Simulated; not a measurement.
# TiRh: a sublattice displacement scan

The task, for TiRh: measure how stiffly every Ti atom is held.

Computed with an electronic-structure code (DFT PBEsol, scalar-relativistic, plane waves, PAW, unless a step's input says otherwise).

## (1) The system as given

It takes space group P4/mmm (No. 123, tetragonal). The conventional cell has a = 2.988 Å, b = 2.988 Å, c = 3.350 Å, α = 90.00°, β = 90.00°, γ = 90.00°. Ti (site symmetry 4/mmm) has 8 Rh at 2.70 Å and 4 Ti at 2.99 Å in its first shell of neighbours. Around Rh (site symmetry 4/mmm) lie 8 Ti at 2.70 Å and 4 Rh at 2.99 Å.

Coordinates:

```xyz
2
Lattice="2.9880 0.0000 0.0000 0.0000 2.9880 0.0000 0.0000 0.0000 3.3500" Properties=species:S:1:pos:R:3 pbc="T T T"
Ti    1.4940    1.4940    1.6750
Rh    0.0000    0.0000    0.0000
```

No relaxation comes first: the listed cell is the starting point.

## (2) Zero of energy

The reference gives a free energy of -8814.1249 eV, pressure -6.73 GPa, largest force 0.000 eV/Å and gap on the mesh none (metal). It was computed beforehand with the settings of the runs below.

## (3) Setting up a sublattice displacement scan

Every Ti atom is moved by x along the Cartesian unit vector (0.000, 1.000, 0.000); the cell and all other atoms stay fixed. Forces below are components along that vector, summed over the moved atoms.

## (4) Point x = -0.500 Å

input.yaml reads:

```yaml
crystal:
  lattice:
    - [2.988, 0.0, 0.0]
    - [0.0, 2.988, 0.0]
    - [0.0, 0.0, 3.35]
  atoms:
    - { symbol: Ti, position: [0.5, 0.3326639893, 0.5] }
    - { symbol: Rh, position: [0.0, 0.0, 0.0] }
basis:
  ecutwfc: 420
kpoints:
  mp_grid: { grid: [16, 16, 14] }
hamiltonian:
  xc: pbesol
scf:
  occupations: { method: gaussian, width: 0.15 }
output:
  forces: true
  stress: true
  eigenvalues: true
```

On the command line:

```bash
$ dft run input.yaml --threads 1 --pin off --max-ram 2560MiB --backend cpu --events-out ev --progress --plain --runs-dir out
```

The program printed, shortened:

```text
Warning: RAYON_NUM_THREADS=1 ignored (pool sized by the plan → 1); use --threads N
[...]
Pseudopotentials: kind: paw
Pseudopotential: Ti, paw, valence charge 12, recommended cutoff 420 eV (normal), Ti.paw
Pseudopotential: Rh, paw, valence charge 17, recommended cutoff 420 eV (normal), Rh.paw
Functional definition: PBEsol
[...]
Crystal: 2 atoms, lattice volume = 29.909 Å³
Basis set: ecut = 420 eV, 575 PW (Γ), exchange–correlation on 40×40×48 points (8 copies of the dense FFT grid, shifted against one another)
Bands: 19, of which v1, the nominal top of the filled ones, is band 15 counted from 1 (14 counted from 0)
Symmetry: 4 space group operations
Space group: Pmm2 (ITA 25), of the structure as read, at distance tolerance 3.1e-5 Å
k-points: 648 of 3584 (time reversal used)
[...]
SCF iter   1: F=—  HF=-8813.758471 eV  |F-HF|=—  |Δ(HF+E_count)|=         —  Δρ=1.20e-2  dr2=5.01e-2  ethr=1.77e-3  ⟨swp⟩=4.1  Hψ=47536  notcnv=0
[...]
SCF iter   6: F=-8813.750484 eV  HF=-8813.750484 eV  |F-HF|=4.75e-8  |Δ(HF+E_count)|=   1.08e-7  Δρ=1.43e-5  dr2=5.82e-8  ethr=3.45e-10  ⟨swp⟩=5.3  Hψ=54355  notcnv=0
[...]
SCF converged after 6 iterations
Free energy (F): -8813.750484 eV
[...]
E sigma→0 (E₀):  -8813.741409 eV
Entropy (-TS):   -0.018149 eV (-9.075 meV/atom)
Fermi energy:    18.292171 eV
[...]
--- Forces (eV/Å), atoms counted from 1 ---
  atom   1  Ti     0.00000000     1.49741545     0.00000000
  atom   2  Rh     0.00000000    -1.49750355     0.00000000
[...]
--- Stress (GPa, compression-positive) ---
        7.494439       0.000000       0.000000
        0.000000      -4.758448       0.000000
        0.000000       0.000000       9.876054
  P = ⅓ Tr σ = 4.2040 GPa (42.040 kbar)
--- Band table (eV; the first three rows and the last of 648) ---
  k-point 0: bands = ["-60.5260", "-38.7103", "-28.5152", "-28.4397", "-28.3295", "-15.0319", "-14.9398", "-14.9350", "10.9663", "12.6573", "13.6896", "15.1403", "16.2564", "16.7577", "17.7076", "19.8983", "20.2758", "20.5158", "21.6213"]
[...]
```

It took 24 s on 1 thread of Arm Neoverse V2, shared host; peak memory 0.63 GiB.

## (5) x = 0.375 Å

Changes to input.yaml since step 4:

```diff
@@ -6,3 +6,3 @@
   atoms:
-    - { symbol: Ti, position: [0.5, 0.3326639893, 0.5] }
+    - { symbol: Ti, position: [0.5, 0.625502008, 0.5] }
     - { symbol: Rh, position: [0.0, 0.0, 0.0] }
```

On the command line:

```bash
$ dft run input.yaml --threads 1 --pin off --max-ram 2560MiB --backend cpu --events-out ev --progress --plain --runs-dir out
```

The program printed, shortened:

```text
Warning: RAYON_NUM_THREADS=1 ignored (pool sized by the plan → 1); use --threads N
[...]
Pseudopotentials: kind: paw
Pseudopotential: Ti, paw, valence charge 12, recommended cutoff 420 eV (normal), Ti.paw
Pseudopotential: Rh, paw, valence charge 17, recommended cutoff 420 eV (normal), Rh.paw
Functional definition: PBEsol
[...]
Crystal: 2 atoms, lattice volume = 29.909 Å³
Basis set: ecut = 420 eV, 575 PW (Γ), exchange–correlation on 40×40×48 points (8 copies of the dense FFT grid, shifted against one another)
Bands: 19, of which v1, the nominal top of the filled ones, is band 15 counted from 1 (14 counted from 0)
Symmetry: 4 space group operations
Space group: Pmm2 (ITA 25), of the structure as read, at distance tolerance 3.1e-5 Å
k-points: 648 of 3584 (time reversal used)
[...]
SCF iter   1: F=—  HF=-8813.910389 eV  |F-HF|=—  |Δ(HF+E_count)|=         —  Δρ=1.16e-2  dr2=4.85e-2  ethr=1.77e-3  ⟨swp⟩=4.2  Hψ=47322  notcnv=0
[...]
SCF iter   6: F=-8813.903138 eV  HF=-8813.903138 eV  |F-HF|=4.23e-8  |Δ(HF+E_count)|=   8.62e-8  Δρ=1.33e-5  dr2=5.12e-8  ethr=3.45e-10  ⟨swp⟩=5.2  Hψ=54271  notcnv=0
[...]
SCF converged after 6 iterations
Free energy (F): -8813.903138 eV
[...]
E sigma→0 (E₀):  -8813.889819 eV
Entropy (-TS):   -0.026639 eV (-13.319 meV/atom)
Fermi energy:    18.301626 eV
[...]
--- Forces (eV/Å), atoms counted from 1 ---
  atom   1  Ti     0.00000000    -1.02866757     0.00000000
  atom   2  Rh     0.00000000     1.02879623     0.00000000
[...]
--- Stress (GPa, compression-positive) ---
        2.128798       0.000000       0.000000
        0.000000      -6.260020       0.000000
        0.000000       0.000000       3.986164
  P = ⅓ Tr σ = -0.0484 GPa (-0.484 kbar)
--- Band table (eV; the first three rows and the last of 648) ---
  k-point 0: bands = ["-60.4950", "-38.7595", "-28.4435", "-28.3942", "-28.3208", "-15.0771", "-14.9759", "-14.9732", "10.9237", "12.8642", "13.4965", "15.4595", "16.1199", "16.6867", "18.1069", "19.7035", "20.5421", "20.6563", "21.3433"]
[...]
```

Run time: 24 s. Hardware: 1 thread of Arm Neoverse V2, shared host; peak memory 0.63 GiB.

## (6) x = -0.250 Å

Changes to input.yaml since step 5:

```diff
@@ -6,3 +6,3 @@
   atoms:
-    - { symbol: Ti, position: [0.5, 0.625502008, 0.5] }
+    - { symbol: Ti, position: [0.5, 0.4163319946, 0.5] }
     - { symbol: Rh, position: [0.0, 0.0, 0.0] }
```

On the command line:

```bash
$ dft run input.yaml --threads 1 --pin off --max-ram 2560MiB --backend cpu --events-out ev --progress --plain --runs-dir out
```

The program printed, shortened:

```text
Warning: RAYON_NUM_THREADS=1 ignored (pool sized by the plan → 1); use --threads N
[...]
Pseudopotentials: kind: paw
Pseudopotential: Ti, paw, valence charge 12, recommended cutoff 420 eV (normal), Ti.paw
Pseudopotential: Rh, paw, valence charge 17, recommended cutoff 420 eV (normal), Rh.paw
Functional definition: PBEsol
[...]
Crystal: 2 atoms, lattice volume = 29.909 Å³
Basis set: ecut = 420 eV, 575 PW (Γ), exchange–correlation on 40×40×48 points (8 copies of the dense FFT grid, shifted against one another)
Bands: 19, of which v1, the nominal top of the filled ones, is band 15 counted from 1 (14 counted from 0)
Symmetry: 4 space group operations
Space group: Pmm2 (ITA 25), of the structure as read, at distance tolerance 3.1e-5 Å
k-points: 648 of 3584 (time reversal used)
[...]
SCF iter   1: F=—  HF=-8814.025678 eV  |F-HF|=—  |Δ(HF+E_count)|=         —  Δρ=1.08e-2  dr2=4.11e-2  ethr=1.77e-3  ⟨swp⟩=4.3  Hψ=47177  notcnv=0
[...]
SCF iter   6: F=-8814.019024 eV  HF=-8814.019024 eV  |F-HF|=6.45e-9  |Δ(HF+E_count)|=   5.36e-8  Δρ=6.71e-6  dr2=8.71e-9  ethr=3.45e-10  ⟨swp⟩=4.7  Hψ=45438  notcnv=0
[...]
SCF converged after 6 iterations
Free energy (F): -8814.019024 eV
[...]
E sigma→0 (E₀):  -8814.003637 eV
Entropy (-TS):   -0.030774 eV (-15.387 meV/atom)
Fermi energy:    18.314701 eV
[...]
--- Forces (eV/Å), atoms counted from 1 ---
  atom   1  Ti     0.00000000     0.80185909     0.00000000
  atom   2  Rh     0.00000000    -0.80196246     0.00000000
[...]
--- Stress (GPa, compression-positive) ---
       -2.730610       0.000000       0.000000
        0.000000      -6.873526       0.000000
        0.000000       0.000000      -1.220086
  P = ⅓ Tr σ = -3.6081 GPa (-36.081 kbar)
--- Band table (eV; the first three rows and the last of 648) ---
  k-point 0: bands = ["-60.4734", "-38.8182", "-28.3920", "-28.3584", "-28.3194", "-15.1278", "-15.0280", "-15.0201", "10.8903", "13.0176", "13.3475", "15.6953", "15.9991", "16.6229", "18.4161", "19.5857", "20.7643", "20.7660", "21.1372"]
[...]
```

Wall time 23 s (1 thread of Arm Neoverse V2, shared host); peak memory 0.63 GiB.

## (7) Point x = 0.125 Å

Changes to input.yaml since step 6:

```diff
@@ -6,3 +6,3 @@
   atoms:
-    - { symbol: Ti, position: [0.5, 0.4163319946, 0.5] }
+    - { symbol: Ti, position: [0.5, 0.5418340027, 0.5] }
     - { symbol: Rh, position: [0.0, 0.0, 0.0] }
```

On the command line:

```bash
$ dft run input.yaml --threads 1 --pin off --max-ram 2560MiB --backend cpu --events-out ev --progress --plain --runs-dir out
```

The program printed, shortened:

```text
[...]
SCF converged after 6 iterations
Free energy (F): -8814.097458 eV
[...]
E sigma→0 (E₀):  -8814.082344 eV
Entropy (-TS):   -0.030228 eV (-15.114 meV/atom)
Fermi energy:    18.327009 eV
[...]
--- Forces (eV/Å), atoms counted from 1 ---
  atom   1  Ti     0.00000000    -0.43502516     0.00000000
  atom   2  Rh     0.00000000     0.43492186     0.00000000
[...]
--- Stress (GPa, compression-positive) ---
       -6.161437       0.000000       0.000000
        0.000000      -7.202539       0.000000
        0.000000       0.000000      -4.437206
  P = ⅓ Tr σ = -5.9337 GPa (-59.337 kbar)
--- Band table (eV; the first three rows and the last of 648) ---
  k-point 0: bands = ["-60.4613", "-38.8646", "-28.3632", "-28.3333", "-28.3222", "-15.1669", "-15.0664", "-15.0630", "10.8690", "13.1033", "13.2646", "15.8399", "15.9174", "16.5797", "18.5933", "19.5466", "20.8341", "20.9118", "21.0076"]
[...]
```

Wall time 22 s (1 thread of Arm Neoverse V2, shared host); peak memory 0.63 GiB.

## (8) At x = 0.438 Å

Changes to input.yaml since step 7:

```diff
@@ -6,3 +6,3 @@
   atoms:
-    - { symbol: Ti, position: [0.5, 0.5418340027, 0.5] }
+    - { symbol: Ti, position: [0.5, 0.6464190094, 0.5] }
     - { symbol: Rh, position: [0.0, 0.0, 0.0] }
```

On the command line:

```bash
$ dft run input.yaml --threads 1 --pin off --max-ram 2560MiB --backend cpu --events-out ev --progress --plain --runs-dir out
```

The program printed, shortened:

```text
[...]
SCF converged after 6 iterations
Free energy (F): -8813.834254 eV
[...]
E sigma→0 (E₀):  -8813.823427 eV
Entropy (-TS):   -0.021653 eV (-10.827 meV/atom)
Fermi energy:    18.300297 eV
[...]
--- Forces (eV/Å), atoms counted from 1 ---
  atom   1  Ti     0.00000000    -1.19869235     0.00000000
  atom   2  Rh     0.00000000     1.19880381     0.00000000
[...]
--- Stress (GPa, compression-positive) ---
        4.779091       0.000000       0.000000
        0.000000      -5.559204       0.000000
        0.000000       0.000000       6.835191
  P = ⅓ Tr σ = 2.0184 GPa (20.184 kbar)
--- Band table (eV; the first three rows and the last of 648) ---
  k-point 0: bands = ["-60.5096", "-38.7341", "-28.4775", "-28.4152", "-28.3249", "-15.0530", "-14.9553", "-14.9553", "10.9441", "12.7668", "13.5889", "15.3096", "16.1876", "16.7224", "17.9137", "19.7918", "20.4114", "20.5868", "21.4726"]
[...]
```

It took 24 s on 1 thread of Arm Neoverse V2, shared host; peak memory 0.63 GiB.

## (9) At x = 0.312 Å

Changes to input.yaml since step 8:

```diff
@@ -6,3 +6,3 @@
   atoms:
-    - { symbol: Ti, position: [0.5, 0.6464190094, 0.5] }
+    - { symbol: Ti, position: [0.5, 0.6045850067, 0.5] }
     - { symbol: Rh, position: [0.0, 0.0, 0.0] }
```

On the command line:

```bash
$ dft run input.yaml --threads 1 --pin off --max-ram 2560MiB --backend cpu --events-out ev --progress --plain --runs-dir out
```

The program printed, shortened:

```text
Warning: RAYON_NUM_THREADS=1 ignored (pool sized by the plan → 1); use --threads N
[...]
Pseudopotentials: kind: paw
Pseudopotential: Ti, paw, valence charge 12, recommended cutoff 420 eV (normal), Ti.paw
Pseudopotential: Rh, paw, valence charge 17, recommended cutoff 420 eV (normal), Rh.paw
Functional definition: PBEsol
[...]
Crystal: 2 atoms, lattice volume = 29.909 Å³
Basis set: ecut = 420 eV, 575 PW (Γ), exchange–correlation on 40×40×48 points (8 copies of the dense FFT grid, shifted against one another)
Bands: 19, of which v1, the nominal top of the filled ones, is band 15 counted from 1 (14 counted from 0)
Symmetry: 4 space group operations
Space group: Pmm2 (ITA 25), of the structure as read, at distance tolerance 3.1e-5 Å
k-points: 648 of 3584 (time reversal used)
[...]
SCF iter   1: F=—  HF=-8813.971326 eV  |F-HF|=—  |Δ(HF+E_count)|=         —  Δρ=1.11e-2  dr2=4.51e-2  ethr=1.77e-3  ⟨swp⟩=4.2  Hψ=47206  notcnv=0
[...]
SCF iter   6: F=-8813.964461 eV  HF=-8813.964461 eV  |F-HF|=2.65e-8  |Δ(HF+E_count)|=   7.69e-8  Δρ=1.08e-5  dr2=3.20e-8  ethr=3.45e-10  ⟨swp⟩=5.1  Hψ=51798  notcnv=0
[...]
SCF converged after 6 iterations
Free energy (F): -8813.964461 eV
[...]
E sigma→0 (E₀):  -8813.949591 eV
Entropy (-TS):   -0.029741 eV (-14.870 meV/atom)
Fermi energy:    18.305134 eV
[...]
--- Forces (eV/Å), atoms counted from 1 ---
  atom   1  Ti     0.00000000    -0.93450386     0.00000000
  atom   2  Rh     0.00000000     0.93462707     0.00000000
[...]
--- Stress (GPa, compression-positive) ---
       -0.414729       0.000000       0.000000
        0.000000      -6.674047       0.000000
        0.000000       0.000000       1.214066
  P = ⅓ Tr σ = -1.9582 GPa (-19.582 kbar)
--- Band table (eV; the first three rows and the last of 648) ---
  k-point 0: bands = ["-60.4829", "-38.7883", "-28.4150", "-28.3754", "-28.3190", "-15.1026", "-15.0012", "-14.9952", "10.9056", "12.9481", "13.4151", "15.5882", "16.0560", "16.6530", "18.2767", "19.6343", "20.6613", "20.7166", "21.2314"]
[...]
```

It took 23 s on 1 thread of Arm Neoverse V2, shared host; peak memory 0.63 GiB.

## (10) Point x = 0.188 Å

Changes to input.yaml since step 9:

```diff
@@ -6,3 +6,3 @@
   atoms:
-    - { symbol: Ti, position: [0.5, 0.6045850067, 0.5] }
+    - { symbol: Ti, position: [0.5, 0.562751004, 0.5] }
     - { symbol: Rh, position: [0.0, 0.0, 0.0] }
```

On the command line:

```bash
$ dft run input.yaml --threads 1 --pin off --max-ram 2560MiB --backend cpu --events-out ev --progress --plain --runs-dir out
```

The program printed, shortened:

```text
Warning: RAYON_NUM_THREADS=1 ignored (pool sized by the plan → 1); use --threads N
[...]
Pseudopotentials: kind: paw
Pseudopotential: Ti, paw, valence charge 12, recommended cutoff 420 eV (normal), Ti.paw
Pseudopotential: Rh, paw, valence charge 17, recommended cutoff 420 eV (normal), Rh.paw
Functional definition: PBEsol
[...]
Crystal: 2 atoms, lattice volume = 29.909 Å³
Basis set: ecut = 420 eV, 575 PW (Γ), exchange–correlation on 40×40×48 points (8 copies of the dense FFT grid, shifted against one another)
Bands: 19, of which v1, the nominal top of the filled ones, is band 15 counted from 1 (14 counted from 0)
Symmetry: 4 space group operations
Space group: Pmm2 (ITA 25), of the structure as read, at distance tolerance 3.1e-5 Å
k-points: 648 of 3584 (time reversal used)
[...]
SCF iter   1: F=—  HF=-8814.070528 eV  |F-HF|=—  |Δ(HF+E_count)|=         —  Δρ=1.06e-2  dr2=3.85e-2  ethr=1.77e-3  ⟨swp⟩=4.3  Hψ=47177  notcnv=0
[...]
SCF iter   6: F=-8814.063980 eV  HF=-8814.063980 eV  |F-HF|=2.77e-9  |Δ(HF+E_count)|=   4.12e-8  Δρ=4.85e-6  dr2=4.08e-9  ethr=3.45e-10  ⟨swp⟩=4.1  Hψ=38231  notcnv=0
[...]
SCF converged after 6 iterations
Free energy (F): -8814.063980 eV
[...]
E sigma→0 (E₀):  -8814.048524 eV
Entropy (-TS):   -0.030912 eV (-15.456 meV/atom)
Fermi energy:    18.322485 eV
[...]
--- Forces (eV/Å), atoms counted from 1 ---
  atom   1  Ti     0.00000000    -0.63228668     0.00000000
  atom   2  Rh     0.00000000     0.63225830     0.00000000
[...]
--- Stress (GPa, compression-positive) ---
       -4.680623       0.000000       0.000000
        0.000000      -7.035445       0.000000
        0.000000       0.000000      -3.129764
  P = ⅓ Tr σ = -4.9486 GPa (-49.486 kbar)
--- Band table (eV; the first three rows and the last of 648) ---
  k-point 0: bands = ["-60.4662", "-38.8443", "-28.3749", "-28.3440", "-28.3207", "-15.1498", "-15.0500", "-15.0438", "10.8780", "13.0699", "13.2967", "15.7794", "15.9522", "16.5982", "18.5220", "19.5578", "20.8054", "20.8490", "21.0622"]
[...]
```

Wall time 22 s (1 thread of Arm Neoverse V2, shared host); peak memory 0.63 GiB.

## (11) At x = 0.062 Å

Changes to input.yaml since step 10:

```diff
@@ -6,3 +6,3 @@
   atoms:
-    - { symbol: Ti, position: [0.5, 0.562751004, 0.5] }
+    - { symbol: Ti, position: [0.5, 0.5209170013, 0.5] }
     - { symbol: Rh, position: [0.0, 0.0, 0.0] }
```

On the command line:

```bash
$ dft run input.yaml --threads 1 --pin off --max-ram 2560MiB --backend cpu --events-out ev --progress --plain --runs-dir out
```

The program printed, shortened:

```text
[...]
SCF converged after 6 iterations
Free energy (F): -8814.118011 eV
[...]
E sigma→0 (E₀):  -8814.103111 eV
Entropy (-TS):   -0.029799 eV (-14.900 meV/atom)
Fermi energy:    18.329016 eV
[...]
--- Forces (eV/Å), atoms counted from 1 ---
  atom   1  Ti     0.00000000    -0.22098224     0.00000000
  atom   2  Rh     0.00000000     0.22091024     0.00000000
[...]
--- Stress (GPa, compression-positive) ---
       -7.072611       0.000000       0.000000
        0.000000      -7.327788       0.000000
        0.000000       0.000000      -5.183397
  P = ⅓ Tr σ = -6.5279 GPa (-65.279 kbar)
--- Band table (eV; the first three rows and the last of 648) ---
  k-point 0: bands = ["-60.4583", "-38.8776", "-28.3562", "-28.3263", "-28.3234", "-15.1777", "-15.0767", "-15.0758", "10.8635", "13.1188", "13.2499", "15.8766", "15.8961", "16.5684", "18.6329", "19.5449", "20.8513", "20.9504", "20.9745"]
[...]
```

It took 31 s on 1 thread of Arm Neoverse V2, shared host; peak memory 0.64 GiB.

## (12) All points together

All points in order; energies are free energies above the reference cell:

```
 x (Å)  ΔE (meV/cell)  force on the moved atoms (eV/Å)  pressure (GPa)
-0.500          374.4                            1.497             4.2
-0.250          105.9                            0.802            -3.6
 0.000            0.0                            0.000            -6.7
 0.062            6.9                           -0.221            -6.5
 0.125           27.5                           -0.435            -5.9
 0.188           61.0                           -0.632            -4.9
 0.312          160.5                           -0.934            -2.0
 0.375          221.8                           -1.029             0.0
 0.438          290.7                           -1.199             2.0
```

Not run, since symmetry makes them alike: 0.500 repeats -0.500, -0.375 repeats 0.375, 0.250 repeats -0.250, -0.125 repeats 0.125. Energy, pressure and gap are the same there.

## (13) Summary of results

```
                                                        quantity       value
force constant along x, from the points at -0.250, 0 and 0.062 Å  3.47 eV/Å²
```

**Reading.** The restoring force grows by 3.47 eV/Å per Å near the site. The step of 0.25 Å is wide, so anharmonic terms mix in. The undisturbed cell stays the lowest of the sampled points.
